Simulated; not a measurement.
# IrPt (R-3m): a series of runs

The runs below take IrPt through single point, equation of state, with PBEsol.

Everything below comes from runs of the program. Logs are shortened: lines on timing, memory, paths and dates and some standing lists are left out, and cuts for length are marked.

**1. The structure**

Symmetry: R-3m, No. 166, trigonal system. Conventional cell: a = 2.785 Å, b = 2.785 Å, c = 13.499 Å, α = 90.00°, β = 90.00°, γ = 120.00°. Pt (site symmetry -3m) has 6 Ir at 2.77 Å and 6 Pt at 2.78 Å as nearest neighbours. Ir (site symmetry -3m) has 6 Pt at 2.77 Å and 6 Ir at 2.78 Å as nearest neighbours.

The cell comes from a database or a generator and needn't be the stable form of this composition.

**2. Single point, PBEsol, 14.20 Å³/atom (volume scaled by 0.94)**

The input, input.yaml:

```yaml
crystal:
  lattice:
    - [1.3640000911, 0.7875058198, 4.4078405989]
    - [-1.3640000911, 0.7875058198, 4.4078405989]
    - [0.0, -1.5750116396, 4.4078405989]
  atoms:
    - { symbol: Pt, position: [0.5, 0.5, 0.5] }
    - { symbol: Ir, position: [0.0, 0.0, 0.0] }
hamiltonian:
  xc: pbesol
  pseudopotentials: { kind: paw }
kpoints:
  mp_grid: { grid: [11, 11, 11] }
scf:
  occupations: { method: fermi_dirac, width: 0.05 }
output:
  forces: true
  stress: true
  eigenvalues: true
```

Potentials or basis: built-in PAW.

Launch:

```
dft run input.yaml --threads 2 --pin off --max-ram 5632MiB --backend cpu --events-out ev --progress --plain --runs-dir out
```

The program printed:

```text
Warning: RAYON_NUM_THREADS=2 ignored (pool sized by the plan → 2); use --threads N
basis.fft_grid_basis auto: the FFT boxes are laid along the combinations [[1, 0, -1], [0, 1, -1], [0, 0, 1]] of the cell's own vectors, 2.728, 2.728 and 4.681 Å long. The dense box has 20×20×32 points. Along the cell's own vectors, as sized, it would have 32×32×32, 2.56 times as many. Of the 12 symmetry operations that the crystal satisfies within crystal.symmetry.tolerance (time reversal apart; of a slab, those that keep its plane) the dense box along the cell's own vectors carries 12, and the one as laid loses 8 of those. basis.fft_grid_basis: typed keeps the cell's own vectors: state it where this run's energies or levels are differenced outside the engine with another run's, or held beside a run that keeps those vectors.
Engine: dft, x86_64-unknown-linux-gnu
Pseudopotentials: kind: paw
Pseudopotential: Pt, paw, valence charge 18, recommended cutoff 420 eV (normal), Pt.paw
Pseudopotential: Ir, paw, valence charge 17, recommended cutoff 420 eV (normal), Ir.paw
Functional definition: PBEsol
  exchange = pbesol_x
  correlation = pbesol_c
Crystal: 2 atoms, lattice volume = 28.408 Å³
Basis set: ecut = 420 eV, 555 PW (Γ), FFT grids on a1−a3, a2−a3, a3, exchange–correlation on 40×40×64 points (8 copies of the dense FFT grid, shifted against one another)
Bands: 22, of which v1, the nominal top of the filled ones, is band 18 counted from 1 (17 counted from 0)
Symmetry: 12 space group operations
Space group: R-3m (ITA 166), of the structure as read, at distance tolerance 3.1e-5 Å
k-points: 146 of 1331
Non-local potential: Pt, projectors of the file, l = 0: 3, l = 1: 2, l = 2: 2, l = 3: 1
Non-local potential: Ir, projectors of the file, l = 0: 3, l = 1: 2, l = 2: 2, l = 3: 1
PAW form: soft (Blöchl's): semilocal exchange-correlation on the pseudo side does not see the compensation charge
PAW frozen core: Pt, regenerated for the run's functional, and the local potential with it (the file was generated under x = pbe(κ = 0.804, μ = 0.2195149727645171), c = pbe(β = 0.06672455060314922))
PAW frozen core: Ir, regenerated for the run's functional, and the local potential with it (the file was generated under x = pbe(κ = 0.804, μ = 0.2195149727645171), c = pbe(β = 0.06672455060314922))
PAW one-centre angular grid: Pt, 590 points (default); XC on 64 Gauss nodes
PAW one-centre angular grid: Ir, 590 points (default); XC on 64 Gauss nodes
Initial density: superposition of atomic densities (neutral atoms: chi_scale 0, normalization atom), corrected by the library's trained network
Initial wavefunctions: pseudopotential atomic-orbital guess
Functional: x = pbesol(κ = 0.804, μ = 0.12345679012345678), c = pbesol(β = 0.046)
SCF iter   1: F=—  HF=-24182.671614 eV  |F-HF|=—  |Δ(HF+E_count)|=         —  Δρ=7.25e-3  dr2=1.13e-2  ethr=1.77e-3  ⟨swp⟩=5.4  Hψ=12807  notcnv=0
preconditioner: auto → Kerker (q_TF=auto, 2.825 Å⁻¹)  [metal: Δε(μ)=0.008 eV  Ē_g=9.803 eV  σ=0.050 eV  W_gap=0.04  n_scr=14 (ndim 8)  ℏωp=30.4 eV  f_vac=0.000  D(μ)=3.25/eV (n_scr^D=36)]
SCF iter   2: F=—  HF=-24182.671129 eV  |F-HF|=—  |Δ(HF+E_count)|=   4.85e-4  Δρ=3.84e-3  dr2=3.84e-3  ethr=3.22e-5  ⟨swp⟩=2.0  Hψ=5267  notcnv=0
SCF iter   3: F=—  HF=-24182.670405 eV  |F-HF|=—  |Δ(HF+E_count)|=   7.24e-4  Δρ=5.28e-4  dr2=1.72e-4  ethr=1.10e-5  ⟨swp⟩=2.1  Hψ=4438  notcnv=0
SCF iter   4: F=—  HF=-24182.670376 eV  |F-HF|=—  |Δ(HF+E_count)|=   2.93e-5  Δρ=1.16e-4  dr2=1.23e-5  ethr=4.91e-7  ⟨swp⟩=1.2  Hψ=3373  notcnv=0
SCF iter   5: F=—  HF=-24182.670374 eV  |F-HF|=—  |Δ(HF+E_count)|=   1.25e-6  Δρ=3.03e-5  dr2=1.48e-7  ethr=3.51e-8  ⟨swp⟩=1.1  Hψ=3231  notcnv=0
SCF iter   6: F=-24182.670374 eV  HF=-24182.670374 eV  |F-HF|=1.05e-9  |Δ(HF+E_count)|=   5.37e-9  Δρ=5.86e-6  dr2=5.31e-9  ethr=2.86e-10  ⟨swp⟩=4.6  Hψ=11646  notcnv=0
SCF 1 converged in 6 iterations: F = -24182.670374 eV  dr2 = 5.31e-9
SCF converged after 6 iterations
Free energy (F): -24182.670374 eV
Harris-Foulkes:  -24182.670374 eV  (|F-HF|=1.05e-9)
Internal energy: -24182.644810 eV  (E = F + TS)
E sigma→0 (E₀):  -24182.657592 eV
Entropy (-TS):   -0.025564 eV (-12.782 meV/atom)
Fermi energy:    25.399998 eV
--- Per-component energies (eV) ---
  E_band       = -190.250855
  E_kinetic    = 1263.747388
  E_local      = -2459.621914  (includes V_loc(G=0)·N_el)
  E_nonlocal   = 278.518457
  E_hartree    = 928.245767
  E_xc         = -528.015016
  E_vxc        = -603.663193  (∫ρ·V_xc dr)
  E_paw        = -18405.168146  (= ΣΔE_a)
  E_vpaw       = -525.721458  (= ΣTr[D̂ρ^β])
  E_aug_tail   = 0.000236  (compensation charges beyond the density's cutoff)
  E_ewald      = -5260.903848
  E_core_change = 0.552266  (= ΣΔE_core)
  E_smearing   = -0.025564  (= −TS)
  E_closure    = 0.000000  (closes the sum)
  Σ components = -24182.670374   (vs F -24182.670374, Δ=0.00e0)
--- Forces (eV/Å), atoms counted from 1 ---
  atom   1  Pt     0.00000000     0.00000000     0.00000000
  atom   2  Ir    -0.00000000    -0.00000000     0.00000000
  max |Σ_I F_I| component: 3.37e-29 eV/Å
--- Stress (GPa, compression-positive) ---
        7.594816       0.000000       0.000000
        0.000000       7.594816      -0.000000
        0.000000      -0.000000       9.464584
  P = ⅓ Tr σ = 8.2181 GPa (82.181 kbar)
--- Band table (eV; the first three rows and the last of 146) ---
  k-point 0: bands = ["-73.7027", "-67.2611", "-28.0380", "-27.6337", "-27.6337", "-24.0827", "-23.8354", "-23.8354", "14.2658", "17.2837", "20.9746", "20.9746", "21.3708", "21.3708", "21.3817", "23.8133", "23.8133", "24.6242", "25.9429", "25.9429", "32.2526", "38.8308"]
  k-point 1: bands = ["-73.7005", "-67.2578", "-28.0314", "-27.6688", "-27.6422", "-24.0795", "-23.8825", "-23.8467", "14.5925", "17.5705", "20.7750", "21.1278", "21.1826", "21.5248", "21.5430", "23.3436", "23.7280", "23.8849", "25.8049", "27.3549", "32.1807", "39.4141"]
  k-point 2: bands = ["-73.6945", "-67.2491", "-28.0137", "-27.7624", "-27.6651", "-24.0707", "-24.0076", "-23.8771", "15.5071", "18.3135", "20.3127", "20.5721", "21.6817", "21.8013", "22.0499", "22.2034", "23.2260", "24.1735", "25.4487", "29.0876", "32.3798", "40.0965"]
  k-point 145: bands = ["-73.7004", "-67.2580", "-28.0083", "-27.6692", "-27.6418", "-24.1139", "-23.8823", "-23.8476", "16.6513", "16.9245", "20.2997", "20.6283", "21.4608", "21.5919", "22.0218", "22.3582", "23.1340", "23.4407", "24.7047", "25.0141", "38.9325", "39.5421"]
```

It took 4.2 s on 2 threads of Intel Xeon at 2.50GHz (Skylake/Cascade Lake), shared host; peak memory 0.39 GiB.

Results:

- Free energy: -24182.6704 eV
- Pressure: 8.2 GPa
- Band gap on the k mesh: none (metal or under the smearing width)

Caveat: the PAW data sets come from PBE, with cores solved anew for the run's functional, which leaves a small shift of forces and pressure.

**3. Single point, PBEsol, 14.51 Å³/atom (volume scaled by 0.96)**

Edit input.yaml of step 2 so:

```diff
@@ -2,5 +2,5 @@
   lattice:
-    - [1.3640000911, 0.7875058198, 4.4078405989]
-    - [-1.3640000911, 0.7875058198, 4.4078405989]
-    - [0.0, -1.5750116396, 4.4078405989]
+    - [1.3736060421, 0.7930518181, 4.4388827526]
+    - [-1.3736060421, 0.7930518181, 4.4388827526]
+    - [0.0, -1.5861036364, 4.4388827526]
   atoms:
@@ -19 +19,5 @@
   eigenvalues: true
+  write_density: true
+  write_potential: true
+  elf: true
+  volumetric_format: npy
```

Potentials or basis: built-in PAW.

Launch:

```
dft run input.yaml --threads 2 --pin off --max-ram 5632MiB --backend cpu --events-out ev --progress --plain --runs-dir out
```

Wall time 6.7 s (2 threads of Intel Xeon at 2.50GHz (Skylake/Cascade Lake), shared host); peak memory 0.41 GiB.

The run converged. Its results:

* Free energy: -24182.6869 eV
* Pressure: 0.7 GPa
* Band gap on the k mesh: none (metal or under the smearing width)

Caveat: the PAW data sets come from PBE, with cores solved anew for the run's functional, which leaves a small shift of forces and pressure.

**4. Single point, PBEsol, 14.81 Å³/atom (volume scaled by 0.98)**

Edit input.yaml of step 3 so:

```diff
@@ -2,5 +2,5 @@
   lattice:
-    - [1.3736060421, 0.7930518181, 4.4388827526]
-    - [-1.3736060421, 0.7930518181, 4.4388827526]
-    - [0.0, -1.5861036364, 4.4388827526]
+    - [1.3830794865, 0.7985213138, 4.4694967045]
+    - [-1.3830794865, 0.7985213138, 4.4694967045]
+    - [0.0, -1.5970426278, 4.4694967045]
   atoms:
```

Launch:

```
dft run input.yaml --threads 2 --pin off --max-ram 5632MiB --backend cpu --events-out ev --progress --plain --runs-dir out
```

Wall time 7.1 s (2 threads of Intel Xeon at 2.50GHz (Skylake/Cascade Lake), shared host); peak memory 0.41 GiB.

The run converged. Its results:

* Free energy: -24182.6767 eV
* Pressure: -5.9 GPa
* Band gap on the k mesh: none (metal or under the smearing width)

Caveat: the PAW data sets come from PBE, with cores solved anew for the run's functional, which leaves a small shift of forces and pressure.

**5. Single point, PBEsol, 15.11 Å³/atom**

The input, input.yaml:

```yaml
crystal:
  lattice:
    - [1.3924249017, 0.8039168918, 4.4996969227]
    - [-1.3924249017, 0.8039168918, 4.4996969227]
    - [0.0, -1.6078337837, 4.4996969227]
  atoms:
    - { symbol: Pt, position: [0.5, 0.5, 0.5] }
    - { symbol: Ir, position: [0.0, 0.0, 0.0] }
hamiltonian:
  xc: pbesol
  pseudopotentials: { kind: paw }
kpoints:
  mp_grid: { grid: [11, 11, 11] }
scf:
  occupations: { method: fermi_dirac, width: 0.05 }
output:
  forces: true
  stress: true
  eigenvalues: true
```

Launch:

```
dft run input.yaml --threads 2 --pin off --max-ram 5632MiB --backend cpu --events-out ev --progress --plain --runs-dir out
```

Wall time 4.6 s (2 threads of Intel Xeon at 2.50GHz (Skylake/Cascade Lake), shared host); peak memory 0.4 GiB.

The run converged. Its results:

```
Free energy            : -24182.6432 eV
Pressure               : -11.7 GPa
Band gap on the k mesh : none (metal or under the smearing width)
```

Caveat: the PAW data sets come from PBE, with cores solved anew for the run's functional, which leaves a small shift of forces and pressure.

**6. Single point, PBEsol, 15.41 Å³/atom (volume scaled by 1.02)**

Edit input.yaml of step 5 so:

```diff
@@ -2,5 +2,5 @@
   lattice:
-    - [1.3924249017, 0.8039168918, 4.4996969227]
-    - [-1.3924249017, 0.8039168918, 4.4996969227]
-    - [0.0, -1.6078337837, 4.4996969227]
+    - [1.4016465274, 0.8092409999, 4.5294971085]
+    - [-1.4016465274, 0.8092409999, 4.5294971085]
+    - [0.0, -1.6184819999, 4.5294971085]
   atoms:
```

Potentials or basis: built-in PAW.

Launch:

```
dft run input.yaml --threads 2 --pin off --max-ram 5632MiB --backend cpu --events-out ev --progress --plain --runs-dir out
```

Run time: 4.8 s. Hardware: 2 threads of Intel Xeon at 2.50GHz (Skylake/Cascade Lake), shared host; peak memory 0.4 GiB.

The run converged. Its results:

```
Free energy            : -24182.5890 eV
Pressure               : -16.8 GPa
Band gap on the k mesh : none (metal or under the smearing width)
```

Caveat: the PAW data sets come from PBE, with cores solved anew for the run's functional, which leaves a small shift of forces and pressure.

**7. Single point, PBEsol, 15.72 Å³/atom (volume scaled by 1.04)**

Edit input.yaml of step 6 so:

```diff
@@ -2,5 +2,5 @@
   lattice:
-    - [1.4016465274, 0.8092409999, 4.5294971085]
-    - [-1.4016465274, 0.8092409999, 4.5294971085]
-    - [0.0, -1.6184819999, 4.5294971085]
+    - [1.4107483833, 0.8144959588, 4.5589102516]
+    - [-1.4107483833, 0.8144959588, 4.5589102516]
+    - [0.0, -1.6289919177, 4.5589102516]
   atoms:
```

Launch:

```
dft run input.yaml --threads 2 --pin off --max-ram 5632MiB --backend cpu --events-out ev --progress --plain --runs-dir out
```

Wall time 4.5 s (2 threads of Intel Xeon at 2.50GHz (Skylake/Cascade Lake), shared host); peak memory 0.4 GiB.

Results (log left out):

```
Free energy            : -24182.5169 eV
Pressure               : -21.3 GPa
Band gap on the k mesh : none (metal or under the smearing width)
```

Caveat: the PAW data sets come from PBE, with cores solved anew for the run's functional, which leaves a small shift of forces and pressure.

**8. Single point, PBEsol, 16.02 Å³/atom (volume scaled by 1.06)**

Edit input.yaml of step 7 so:

```diff
@@ -2,5 +2,5 @@
   lattice:
-    - [1.4107483833, 0.8144959588, 4.5589102516]
-    - [-1.4107483833, 0.8144959588, 4.5589102516]
-    - [0.0, -1.6289919177, 4.5589102516]
+    - [1.419734284, 0.819683971, 4.5879486794]
+    - [-1.419734284, 0.819683971, 4.5879486794]
+    - [0.0, -1.6393679422, 4.5879486794]
   atoms:
```

Launch:

```
dft run input.yaml --threads 2 --pin off --max-ram 5632MiB --backend cpu --events-out ev --progress --plain --runs-dir out
```

Wall time 4.6 s (2 threads of Intel Xeon at 2.50GHz (Skylake/Cascade Lake), shared host); peak memory 0.4 GiB.

It converged, with:

```yaml
Free_energy: -24182.4290 eV
Pressure: -25.2 GPa
Band_gap_on_the_k_mesh: none (metal or under the smearing width)
```

Caveat: the PAW data sets come from PBE, with cores solved anew for the run's functional, which leaves a small shift of forces and pressure.

**9. Equation of state, PBEsol**

Potentials or basis: built-in PAW.

No new run: the results of the series are fitted here.

What came out:

```
Equilibrium volume                        : 14.54 Å³/atom
Bulk modulus at fixed shape and positions : 335 GPa
Pressure derivative of the bulk modulus   : 5.3
```

Energy against volume, from the lowest point:
| volume (Å³/atom) | energy (meV/atom) |
| --- | --- |
| 14.204 | 8.25 |
| 14.506 | 0.00 |
| 14.809 | 5.08 |
| 15.111 | 21.86 |
| 15.413 | 48.92 |
| 15.715 | 84.99 |
| 16.017 | 128.94 |

Caveat: the cell was scaled at fixed shape and fractional positions, which overstates the stiffness of a crystal with free parameters, most of all of layers and chains. Spin-orbit coupling is left out, which matters for the levels of Ir, Pt.
